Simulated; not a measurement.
**Point defect: N on a C site in SiC**

Level of theory: DFT PBE, scalar-relativistic, plane waves, PAW. Settings: 420 eV cutoff, 1×1×1 k-mesh, Gaussian smearing of 0.01 eV, collinear spin in charge 0 alone.

Host crystal, relaxed:

```cif
data_structure
_symmetry_space_group_name_H-M 'P 1'
_symmetry_Int_Tables_number 1
_cell_length_a 3.0941
_cell_length_b 3.0941
_cell_length_c 10.1293
_cell_angle_alpha 90.000
_cell_angle_beta 90.000
_cell_angle_gamma 120.000
_cell_volume 83.98
loop_
_atom_site_label
_atom_site_type_symbol
_atom_site_fract_x
_atom_site_fract_y
_atom_site_fract_z
_atom_site_occupancy
Si1 Si 0.66667 0.33333 0.93784 1
Si2 Si 0.33333 0.66667 0.43784 1
Si3 Si 0.00000 0.00000 0.68790 1
Si4 Si 0.00000 0.00000 0.18790 1
C1 C 0.66667 0.33333 0.74981 1
C2 C 0.33333 0.66667 0.24981 1
C3 C 0.00000 0.00000 0.50045 1
C4 C 0.00000 0.00000 0.00045 1
```

Supercell of 32 atoms, rows in host cell vectors: 0 -2 0; -2 0 0; 0 0 -1. Atoms relax at the host's cell from a start displaced at random by 0.06 Å near the defect, so other minima may exist. The cell is small, so energies carry finite-size errors of tenths of an eV. The zone centre alone is far too coarse a mesh for this cell, so the numbers show that error and aren't the defect's converged properties. The host's Kohn–Sham gap is 2.22 eV.

Defect: N on a C site, charge +1.

Command:

```bash
dft run input.yaml --threads 4 --pin off --max-ram 8192MiB --backend cpu --events-out ev --progress --plain --runs-dir out
```

The input:

```yaml
crystal:
  lattice:
    - [3.0941201777, -5.3591733641, 0.0]
    - [-6.1882403654, 5.8e-09, 0.0]
    - [0.0, 0.0, -10.1293391947]
  atoms:
    - { symbol: Si, position: [0.3364324461, 0.1718587608, 0.062792887] }
    - { symbol: Si, position: [0.8341385427, 0.1686674126, 0.0618405741] }
    - { symbol: Si, position: [0.3320369589, 0.6665687907, 0.0618431101] }
    - { symbol: Si, position: [0.8341434012, 0.6665636794, 0.0618458134] }
    - { symbol: Si, position: [0.1680009927, 0.3327182547, 0.5619024743] }
    - { symbol: Si, position: [0.6643224232, 0.3327163001, 0.5619055687] }
    - { symbol: Si, position: [0.1679944213, 0.8363884861, 0.5619063513] }
    - { symbol: Si, position: [0.6667708301, 0.8339410281, 0.5547100105] }
    - { symbol: Si, position: [0.507275091, 0.5084220142, 0.3153739672] }
    - { symbol: Si, position: [1.0001097971, 0.5006010411, 0.3121935319] }
    - { symbol: Si, position: [0.5052611079, 0.9954156038, 0.3137623669] }
    - { symbol: Si, position: [0.9876921333, 1.0021153814, 0.3150811988] }
    - { symbol: Si, position: [0.0006268156, 0.0008685289, 0.8109113276] }
    - { symbol: Si, position: [0.4998430544, 0.0008653674, 0.8109235732] }
    - { symbol: Si, position: [0.000105842, 0.5006028903, 0.8103531806] }
    - { symbol: Si, position: [0.4998443343, 0.5000832864, 0.8109158059] }
    - { symbol: "N", position: [0.3315598349, 0.1643179685, 0.2519334861] }
    - { symbol: C, position: [0.8345372558, 0.1694552574, 0.251045701] }
    - { symbol: C, position: [0.3312483525, 0.6661661436, 0.251044581] }
    - { symbol: C, position: [0.8345303991, 0.666173442, 0.251043301] }
    - { symbol: C, position: [0.1668625371, 0.3338498581, 0.7514748564] }
    - { symbol: C, position: [0.6665941848, 0.3338499379, 0.7514753987] }
    - { symbol: C, position: [0.1668596772, 0.8341190659, 0.7514680729] }
    - { symbol: C, position: [0.6667694395, 0.8339388311, 0.7515741417] }
    - { symbol: C, position: [0.0027714497, 0.0019419082, 0.5000146674] }
    - { symbol: C, position: [0.4987707595, 0.0019387624, 0.5000159351] }
    - { symbol: C, position: [0.0001057986, 0.5006051123, 0.5012194231] }
    - { symbol: C, position: [0.4987774787, 0.4979498476, 0.5000111032] }
    - { symbol: C, position: [0.4992335728, 0.0014642477, 1.00286601] }
    - { symbol: C, position: [1.0018604546, 0.001473301, 1.0028635431] }
    - { symbol: C, position: [0.4992394219, 0.4988618207, 1.0028580537] }
    - { symbol: C, position: [1.0001057902, 0.5006050526, 0.999504952] }
  host:
    lattice:
      - [3.0941201827, -2.9e-09, 0.0]
      - [-1.5470600888, 2.679586682, 0.0]
      - [0.0, 0.0, 10.1293391947]
    atoms:
      - { symbol: Si, position: [0.6666666667, 0.3333333333, 0.9378441882] }
      - { symbol: Si, position: [0.3333333333, 0.6666666667, 0.4378441882] }
      - { symbol: Si, position: [0.0, 0.0, 0.6878995562] }
      - { symbol: Si, position: [0.0, 0.0, 0.1878995562] }
      - { symbol: C, position: [0.6666666667, 0.3333333333, 0.7498074459] }
      - { symbol: C, position: [0.3333333333, 0.6666666667, 0.2498074459] }
      - { symbol: C, position: [0.0, 0.0, 0.5004478097] }
      - { symbol: C, position: [0.0, 0.0, 0.0004478097] }
total_charge: 1
basis:
  ecutwfc: 420
  xc_grid: 2
kpoints:
  mp_grid: { grid: [1, 1, 1], shift: [0.0, 0.0, 0.0] }
hamiltonian:
  xc: pbe
scf:
  occupations: { method: gaussian, width: 0.01 }
output:
  forces: true
  stress: false
  eigenvalues: true
  charged_corrections:
    defect_position: [0.33333333, 0.16666667, 0.25019255]
    epsilon: [[10.3445, 0.0, 0.0], [0.0, 10.3445, 0.0], [0.0, 0.0, 11.0257]]
relax:
  adjacent_minimum: "off"
  f_tol: 0.025
  max_steps: 45
```

From the output:

```
Warning: RAYON_NUM_THREADS=4 ignored (pool sized by the plan → 4); use --threads N
Crystal: 32 atoms, lattice volume = 335.928 Å³
Basis set: ecut = 420 eV, 6603 PW (Γ), exchange–correlation on 90×90×144 points (8 copies of the dense FFT grid, shifted against one another)
Bands: 96, of which v1, the nominal top of the filled ones, is band 64 counted from 1 (63 counted from 0)
Symmetry: 1 space group operations
Space group: P1 (ITA 1), of the structure as read, at distance tolerance 7.0e-5 Å
k-points: 1
relax step   1: F+E_penalty+E_count = -14319.28063541 eV  Δ(F+E_penalty+E_count) = +0.000e0 eV  max|allowed force component| = 1.605e0 eV/Å  Δτ_max = 0.0000 Å
relax step   2: F+E_penalty+E_count = -14319.46891557 eV  Δ(F+E_penalty+E_count) = -1.883e-1 eV  max|allowed force component| = 4.979e-1 eV/Å  Δτ_max = 0.0561 Å
relax step   3: F+E_penalty+E_count = -14319.49919853 eV  Δ(F+E_penalty+E_count) = -3.028e-2 eV  max|allowed force component| = 1.490e-1 eV/Å  Δτ_max = 0.0368 Å
relax step   4: F+E_penalty+E_count = -14319.50089330 eV  Δ(F+E_penalty+E_count) = -1.695e-3 eV  max|allowed force component| = 7.020e-3 eV/Å  Δτ_max = 0.0076 Å
relax step   5: F+E_penalty+E_count = -14319.50089379 eV  Δ(F+E_penalty+E_count) = -4.981e-7 eV  max|allowed force component| = 6.948e-3 eV/Å  Δτ_max = 0.0000 Å
SCF converged after 3 iterations
Free energy (F): -14319.500894 eV
E sigma→0 (E₀):  -14319.500894 eV
Fermi energy:    10.374016 eV
```

The relaxation gained 0.22 eV in 5 steps. It took 3.2 s on 4 threads of Intel(R) Xeon(R) 6975P-C (Granite Rapids) (shared host), peak memory 0.5 GiB.